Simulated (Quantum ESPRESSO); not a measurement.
# NaTiO2 (R-3m) in Quantum ESPRESSO: notebook

The runs below take NaTiO2 through projected density of states, with PBEsol+U.

Program: Quantum ESPRESSO 7.5. These are calculated values, not measurements. Logs are shortened: lines on timing, memory, paths and dates and some standing lists are left out, and cuts for length are marked.

**1. The crystal as given**

Symmetry: R-3m, No. 166, trigonal system. The conventional cell has a = 3.013 Å, b = 3.013 Å, c = 16.197 Å, α = 90.00°, β = 90.00°, γ = 120.00°. Ti (site symmetry -3m) is surrounded by 6 O at 2.07 Å. Around Na (site symmetry -3m) lie 6 O at 2.35 Å. Around O (site symmetry 3m) lie 3 Ti at 2.07 Å and 3 Na at 2.35 Å.

The cell comes from a database or a generator and needn't be the stable form of this composition.

**2. Projected density of states, PBEsol+U**

The input, pw.in:

```
&CONTROL
  calculation = 'scf'
  prefix = 'pwscf'
  outdir = './tmp'
  pseudo_dir = './pseudo'
  tprnfor = .true.
  tstress = .true.
  disk_io = 'low'
/
&SYSTEM
  ibrav = 0
  celldm(1) = 8
  nat = 4
  ntyp = 3
  ecutwfc = 45
  ecutrho = 360
  nbnd = 27
  occupations = 'smearing'
  smearing = 'fd'
  degauss = 0.00367493
/
&ELECTRONS
  conv_thr = 8d-10
  electron_maxstep = 120
  mixing_beta = 0.3
/
ATOMIC_SPECIES
Ti    47.8670 ti_pbesol_v1.4.uspp.F.UPF
Na    22.9898 na_pbesol_v1.5.uspp.F.UPF
O     15.9990 o_pbesol_v1.2.uspp.F.UPF
CELL_PARAMETERS alat
  0.3558806527754   0.2054677906754   1.2753396637647
 -0.3558806527754   0.2054677906754   1.2753396637647
  0.0000000000000  -0.4109355813508   1.2753396637647
ATOMIC_POSITIONS crystal
Ti     0.5000000000    0.5000000000    0.5000000000
Na     0.0000000000    0.0000000000    0.0000000000
O      0.2361963900    0.2361963900    0.2361963900
O      0.7638036100    0.7638036100    0.7638036100
K_POINTS automatic
8 8 8 0 0 0
HUBBARD {ortho-atomic}
U Ti-3d 3.0
```

The input, nscf.in:

```
&CONTROL
  calculation = 'nscf'
  prefix = 'pwscf'
  outdir = './tmp'
  pseudo_dir = './pseudo'
  disk_io = 'low'
/
&SYSTEM
  ibrav = 0
  celldm(1) = 8
  nat = 4
  ntyp = 3
  ecutwfc = 45
  ecutrho = 360
  nbnd = 27
  occupations = 'tetrahedra_opt'
/
&ELECTRONS
  conv_thr = 1d-08
  electron_maxstep = 120
  mixing_beta = 0.3
  startingwfc = 'random'
/
ATOMIC_SPECIES
Ti    47.8670 ti_pbesol_v1.4.uspp.F.UPF
Na    22.9898 na_pbesol_v1.5.uspp.F.UPF
O     15.9990 o_pbesol_v1.2.uspp.F.UPF
CELL_PARAMETERS alat
  0.3558806527754   0.2054677906754   1.2753396637647
 -0.3558806527754   0.2054677906754   1.2753396637647
  0.0000000000000  -0.4109355813508   1.2753396637647
ATOMIC_POSITIONS crystal
Ti     0.5000000000    0.5000000000    0.5000000000
Na     0.0000000000    0.0000000000    0.0000000000
O      0.2361963900    0.2361963900    0.2361963900
O      0.7638036100    0.7638036100    0.7638036100
K_POINTS automatic
12 12 12 0 0 0
HUBBARD {ortho-atomic}
U Ti-3d 3.0
```

The input, projwfc.in:

```
&PROJWFC
  prefix = 'pwscf'
  outdir = './tmp'
  filpdos = 'p'
  Emin = -3
  Emax = 22
  DeltaE = 0.05
/
```

Potentials or basis: GBRV 1.5 PBEsol.

Command:

```sh
$ OMP_NUM_THREADS=1 mpirun -n 2 pw.x -nk 2 -in pw.in > pw.out
$ OMP_NUM_THREADS=1 mpirun -n 2 pw.x -nk 2 -in nscf.in > nscf.out
$ OMP_NUM_THREADS=1 mpirun -n 1 projwfc.x -in projwfc.in > projwfc.out
```

pw.out:

```text
This program is part of the open-source Quantum ESPRESSO suite
     for quantum simulation of materials; please cite
[... 6 lines left out ...]
     using ibrav=0 with symmetry is DISCOURAGED, use correct ibrav instead

     K-points division:     npool     =       2
     Subspace diagonalization in iterative solution of the eigenvalue problem:
     a serial algorithm will be used

     G-vector sticks info
     --------------------
     sticks:   dense  smooth     PW     G-vecs:    dense   smooth      PW
     Sum        1691     841    287                33025    11647    2317

     Using Slab Decomposition

     bravais-lattice index     =            0
     lattice parameter (alat)  =       8.0000  a.u.
     unit-cell volume          =     286.4806 (a.u.)^3
     number of atoms/cell      =            4
     number of atomic types    =            3
     number of electrons       =        33.00
     number of Kohn-Sham states=           27
     kinetic-energy cutoff     =      45.0000  Ry
     charge density cutoff     =     360.0000  Ry
     scf convergence threshold =      8.0E-10
     mixing beta               =       0.3000
     number of iterations used =            8  plain     mixing
     Exchange-correlation= SLA  PW   PSX  PSC
                           (   1   4  10   8   0   0   0)
     Hubbard projectors: ortho-atomic
     Hubbard parameters of DFT+U (Dudarev formulation) in eV:
     U(Ti-3d) =  3.0000

     Internal variables: lda_plus_u =T, lda_plus_u_kind = 0

     Internal variables: orbital_resolved =F, hub_pot_fix =F, apply_U = F

     celldm(1)=   8.000000  celldm(2)=   0.000000  celldm(3)=   0.000000
     celldm(4)=   0.000000  celldm(5)=   0.000000  celldm(6)=   0.000000

     crystal axes: (cart. coord. in units of alat)
               a(1) = (   0.355881   0.205468   1.275340 )
               a(2) = (  -0.355881   0.205468   1.275340 )
               a(3) = (   0.000000  -0.410936   1.275340 )

     reciprocal axes: (cart. coord. in units 2 pi/alat)
               b(1) = (  1.404965  0.811157  0.261368 )
               b(2) = ( -1.404965  0.811157  0.261368 )
               b(3) = (  0.000000 -1.622314  0.261368 )

     PseudoPot. # 1 for Ti read from file:
     ti_pbesol_v1.4.uspp.F.UPF
     Pseudo is Ultrasoft + core correction, Zval = 12.0
     Generated by new atomic code, or converted to UPF format
     Using radial grid of  851 points,  6 beta functions with:
                l(1) =   0
                l(2) =   0
                l(3) =   1
                l(4) =   1
                l(5) =   2
                l(6) =   2
     Q(r) pseudized with  6 coefficients,  rinner =    1.000   1.000   1.000
                                                       1.000   1.000

     PseudoPot. # 2 for Na read from file:
     na_pbesol_v1.5.uspp.F.UPF
     Pseudo is Ultrasoft, Zval =  9.0
     Generated by new atomic code, or converted to UPF format
     Using radial grid of  819 points,  5 beta functions with:
                l(1) =   0
                l(2) =   0
                l(3) =   1
                l(4) =   1
                l(5) =   2
     Q(r) pseudized with  8 coefficients,  rinner =    1.250   1.250   1.250
                                                       1.250   1.250

     PseudoPot. # 3 for O  read from file:
     o_pbesol_v1.2.uspp.F.UPF
     Pseudo is Ultrasoft + core correction, Zval =  6.0
     Generated by new atomic code, or converted to UPF format
     Using radial grid of  737 points,  5 beta functions with:
                l(1) =   0
                l(2) =   0
                l(3) =   1
                l(4) =   1
                l(5) =   2
     Q(r) pseudized with  8 coefficients,  rinner =    0.900   0.900   0.900
                                                       0.900   0.900

     atomic species   valence    mass     pseudopotential
     Ti               12.00    47.86700     Ti( 1.00)
     Na                9.00    22.98980     Na( 1.00)
     O                 6.00    15.99900     O ( 1.00)

[... 48 lines left out ...]

     iteration #  2     ecut=    45.00 Ry     beta= 0.30
     Davidson diagonalization with overlap
     ethr =  1.99E-03,  avg # of iterations =  1.9

     negative rho (up, down):  8.775E-04 0.000E+00
[... 94 lines left out ...]
     iteration # 13     ecut=    45.00 Ry     beta= 0.30
     Davidson diagonalization with overlap
     ethr =  3.66E-12,  avg # of iterations =  1.7

     negative rho (up, down):  7.458E-04 0.000E+00

     End of self-consistent calculation

     =================== HUBBARD OCCUPATIONS ===================
     ------------------------ ATOM    1 ------------------------
     Tr[ns(  1)] =   2.20198
     eigenvalues:
       0.196  0.196  0.235  0.235  0.239
     eigenvectors (columns):
      -0.000 -0.000  0.000  0.000  1.000
      -0.176 -0.367 -0.913 -0.006  0.000
      -0.367  0.176  0.006 -0.913  0.000
       0.824 -0.395  0.003 -0.407  0.000
       0.395  0.824 -0.407 -0.003  0.000
     occupation matrix ns (before diag.):
       0.239  0.000  0.000  0.000  0.000
       0.000  0.229  0.000 -0.000  0.014
       0.000  0.000  0.229  0.014  0.000
       0.000 -0.000  0.014  0.203 -0.000
       0.000  0.014  0.000 -0.000  0.203

     Number of occupied Hubbard levels =    2.2020

          k = 0.0000 0.0000 0.0000 (  1443 PWs)   bands (ev):

   -47.0817 -40.5665 -23.4052 -23.2663 -23.2663 -12.7507 -12.5878 -12.5878
    -8.7961  -7.4537   3.9572   5.8704   5.8704   7.4641   7.9127   7.9127
    12.1085  12.1085  12.6923  13.5480  14.9212  14.9212  17.4036  19.4831
    25.4648  27.2323  27.2323

          k = 0.0000-0.2028 0.0327 (  1453 PWs)   bands (ev):

   -47.0727 -40.5630 -23.3876 -23.3402 -23.2809 -12.7359 -12.6308 -12.5954
    -8.6210  -7.4981   4.2116   5.5664   5.9431   7.1700   7.6268   7.7007
    12.0603  12.3545  12.7570  14.0724  14.7946  14.9320  18.1811  19.6582
    24.5081  25.7602  27.5075
[... 274 lines left out ...]
          k = 0.8781 0.1014-0.1634 (  1470 PWs)   bands (ev):

   -47.0126 -40.5401 -23.6612 -23.5235 -23.2696 -12.8054 -12.7277 -12.6324
    -7.6847  -7.5367   4.6102   5.0829   5.6922   6.1234   6.3615   6.7698
    12.2216  12.9898  13.0750  14.9833  15.1462  18.3619  19.4955  21.3606
    21.8291  23.0449  24.5422

          k = 0.8781-0.1014-0.1307 (  1474 PWs)   bands (ev):

   -47.0126 -40.5402 -23.6611 -23.5235 -23.2695 -12.8069 -12.7275 -12.6329
    -7.6656  -7.5545   4.8041   4.9572   5.6378   6.3036   6.3333   6.5351
    12.3552  12.9522  13.0966  14.9495  15.1127  18.9411  19.0491  20.8751
    22.6920  22.8042  24.3742

          k = 0.7025 0.4056-0.1634 (  1465 PWs)   bands (ev):

   -47.0186 -40.5425 -23.7571 -23.3657 -23.2813 -12.8606 -12.6420 -12.6392
    -7.9038  -7.4176   3.9055   5.2224   6.0755   6.1470   6.9046   7.0816
    11.2352  13.3845  13.4127  15.1658  15.2390  17.0423  19.2910  20.6034
    21.8293  23.7156  25.7421
[... 141 lines left out ...]
          k = 0.0000 0.0000-0.3921 (  1426 PWs)   bands (ev):

   -47.0819 -40.5666 -23.4044 -23.2663 -23.2663 -12.7777 -12.5878 -12.5878
    -8.5524  -7.7055   4.7543   5.9120   5.9120   6.1947   7.8389   7.8389
    12.1216  12.1216  12.7388  14.9693  14.9693  15.4257  16.0644  18.9315
    25.3651  26.4925  26.4925

     the Fermi energy is    11.9058 ev

!    total energy              =    -279.02079545 Ry
     estimated scf accuracy    <          9.8E-11 Ry
     smearing contrib. (-TS)   =      -0.00130439 Ry
     internal energy E=F+TS    =    -279.01949107 Ry

     The total energy is F=E-TS. E is the sum of the following terms:
     one-electron contribution =    -114.99963897 Ry
     hartree contribution      =      73.19072870 Ry
     xc contribution           =     -46.59617575 Ry
     ewald contribution        =    -190.80328428 Ry
     Hubbard energy            =       0.18887925 Ry

     convergence has been achieved in  13 iterations

     negative rho (up, down):  7.458E-04 0.000E+00

     Forces acting on atoms (cartesian axes, Ry/au):

     atom    1 type  1   force =    -0.00000000    0.00000000    0.00000000
     atom    2 type  2   force =     0.00000000    0.00000000    0.00000000
     atom    3 type  3   force =     0.00000000   -0.00000000    0.00125160
     atom    4 type  3   force =     0.00000000    0.00000000   -0.00125160

     Total force =     0.001770     Total SCF correction =     0.000002

     Computing stress (Cartesian axis) and pressure

     negative rho (up, down):  7.458E-04 0.000E+00
          total   stress  (Ry/bohr**3)                   (kbar)     P=      -12.39
  -0.00022106   0.00000000  -0.00000000          -32.52        0.00       -0.00
  -0.00000000  -0.00022106  -0.00000000           -0.00      -32.52       -0.00
   0.00000000   0.00000000   0.00018952            0.00        0.00       27.88

=------------------------------------------------------------------------------=
   JOB DONE.
=------------------------------------------------------------------------------=
```

Run time: 2.7 min. Hardware: 2 MPI ranks of Arm Neoverse V2, shared host; peak memory 0.34 GiB.

Results:

* Free energy: -3796.2713 eV
* Pressure: -1.2 GPa
* Largest force: 0.032 eV/Å
* Band gap on the k mesh: none (metal or under the smearing width)
* Loewdin charges: Ti +1.38; Na +0.71; O -0.96 e

Forces in eV/Å, atoms in the order of the input:
```
Ti   0.000  0.000  0.000
Na   0.000  0.000  0.000
O    0.000  0.000  0.032
O    0.000  0.000 -0.032
```

Levels at points of the mesh, in eV from the Fermi level:
| k point | band 14 | band 15 | band 16 | band 17 | band 18 | band 19 | band 20 | band 21 |
| --- | --- | --- | --- | --- | --- | --- | --- | --- |
| (0.00, 0.00, 0.00) | -4.44 | -3.99 | -3.99 | 0.20 | 0.20 | 0.79 | 1.64 | 3.02 |
| (0.00, 0.00, -0.50) | -5.83 | -5.22 | -4.82 | -0.45 | 1.48 | 1.49 | 3.10 | 3.32 |
| (0.00, -0.50, -0.50) | -5.72 | -4.96 | -4.82 | -0.71 | 1.48 | 1.51 | 3.30 | 3.34 |
| (-0.50, -0.50, -0.50) | -5.71 | -4.07 | -4.07 | 0.22 | 0.22 | 0.83 | 3.06 | 3.06 |

States per cell in windows of 0.5 eV (zero at the Fermi level; states under -8 eV left out):
```csv
from (eV),total,Ti#1 d wfc4,O#3 p wfc2,O#4 p wfc2,Na#2 s wfc3,Ti#1 s wfc3,O#3 s wfc1
-8.0,0.62,0.08,0.22,0.22,0.02,0.06,0.00
-7.5,1.43,0.19,0.54,0.54,0.06,0.07,0.01
-7.0,1.85,0.18,0.75,0.75,0.03,0.05,0.01
-6.5,1.30,0.19,0.52,0.52,0.02,0.02,0.00
-6.0,3.13,0.51,1.27,1.27,0.01,0.02,0.01
-5.5,1.47,0.07,0.67,0.67,0.01,0.01,0.00
-5.0,1.75,0.06,0.82,0.82,0.01,0.00,0.00
-4.5,0.63,0.01,0.30,0.30,0.00,0.00,0.00
-4.0,0.00,0.00,0.00,0.00,0.00,0.00,0.00
-3.5,0.00,0.00,0.00,0.00,0.00,0.00,0.00
-3.0,0.00,0.00,0.00,0.00,0.00,0.00,0.00
-2.5,0.00,0.00,0.00,0.00,0.00,0.00,0.00
-2.0,0.00,0.00,0.00,0.00,0.00,0.00,0.00
-1.5,0.00,0.00,0.00,0.00,0.00,0.00,0.00
-1.0,0.15,0.13,0.01,0.01,0.00,0.00,0.00
-0.5,0.85,0.72,0.05,0.05,0.00,0.01,0.00
0.0,1.55,1.39,0.06,0.06,0.00,0.00,0.00
0.5,1.33,1.16,0.07,0.07,0.01,0.00,0.00
1.0,3.29,3.05,0.10,0.10,0.01,0.00,0.00
1.5,0.06,0.02,0.00,0.00,0.02,0.00,0.01
2.0,0.60,0.33,0.03,0.03,0.13,0.01,0.03
2.5,1.47,1.06,0.11,0.11,0.08,0.01,0.03
3.0,2.34,1.76,0.20,0.20,0.03,0.01,0.04
3.5,0.14,0.03,0.01,0.01,0.05,0.01,0.01
4.0,0.19,0.03,0.02,0.02,0.08,0.02,0.01
4.5,0.31,0.03,0.03,0.03,0.14,0.03,0.01
5.0,0.47,0.04,0.03,0.03,0.18,0.04,0.01
5.5,0.50,0.03,0.02,0.02,0.17,0.05,0.01
6.0,0.43,0.02,0.02,0.02,0.09,0.07,0.00
6.5,0.44,0.01,0.02,0.02,0.04,0.10,0.00
7.0,0.79,0.01,0.02,0.02,0.14,0.11,0.00
7.5,0.86,0.02,0.02,0.02,0.11,0.13,0.00
```

Eigenvalues of the final occupation matrices:
| site | spin | trace | eigenvalues |
| --- | --- | --- | --- |
| Ti 1 3d | each | 1.10 | 0.20 0.20 0.24 0.24 0.24 |

Caveat: an odd number of electrons without spin polarisation forces a metal; a magnetic or distorted state may lie lower; U without spin polarisation on a metal has little footing.

(Continued in part 2 of 2.)
